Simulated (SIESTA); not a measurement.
**CuCl2 under changes of volume**

One of the cells (29.413 Å³/atom); the others are scaled copies at fixed shape and fractional positions:

```xyz
3
Lattice="4.5206 0.0000 0.0000 0.0000 4.5206 0.0000 0.0000 0.0000 4.3177" Properties=species:S:1:pos:R:3 pbc="T T T"
Cu    0.0000    0.0000    0.0000
Cl    0.0000    2.2603    0.0000
Cl    2.2603    0.0000    0.0000
```

Measurements of this composition are mostly on another form, of space group No. 12.

```yaml
Program: SIESTA 5.4.2
Functional: LDA
Potentials_or_basis: PseudoDojo 0.4 standard (LDA files)
Basis: DZP (energy shift 0.003 Ry; two zetas on semicore shells)
Grid_cutoff: 800 Ry
Energy_shift: 0.003 Ry
k_mesh: 6 × 6 × 6
Occupations: fermi-dirac, width 0.05 eV
Spin: no spin polarisation
```

```tsv
volume (Å³/atom)	energy over the lowest point (meV/atom)	pressure (GPa)
27.648	0.00	-0.2
28.236	2.35	-1.1
28.824	?	?
29.413	16.27	-2.6
30.001	27.09	-3.2
30.589	40.05	-3.8
31.177	54.90	-4.3
```

What does the run at 28.824 Å³/atom give?

Energy over the lowest point 7.89 meV/atom; pressure -1.9 GPa.

Worked out: A Birch-Murnaghan fit of order 3 (a polynomial in V^(-2/3)) to the other rows has its minimum at 27.55 Å³/atom, just outside them, with B0 = V·E''(V) = 48 GPa and B' = 5.1 at fixed shape and positions, which overstates the stiffness. It gives 7.90 meV/atom at 28.824 Å³/atom, against the run's 7.89, and -dE/dV = -1.9 GPa, against -1.9.

Energies are extrapolated to zero smearing.

Caveats: short orbitals over semicore shells can move pressures by several GPa; the basis of atomic orbitals isn't converged, which shifts pressures, moduli and gaps; an odd number of electrons without spin polarisation forces a metal; a magnetic or distorted state may lie lower; the run has no spin polarisation.

Run times: 7 timed runs behind this (LDA single point; inputs of 3 atoms) took 71 to 87 s of wall time each (median 80 s), on one thread of Intel Xeon at 2.5 GHz (Skylake/Cascade Lake). Launch command of the longest: `siesta < CuCl2.fdf > CuCl2.out 2>&1`. The hosts were shared, so the times are rough.
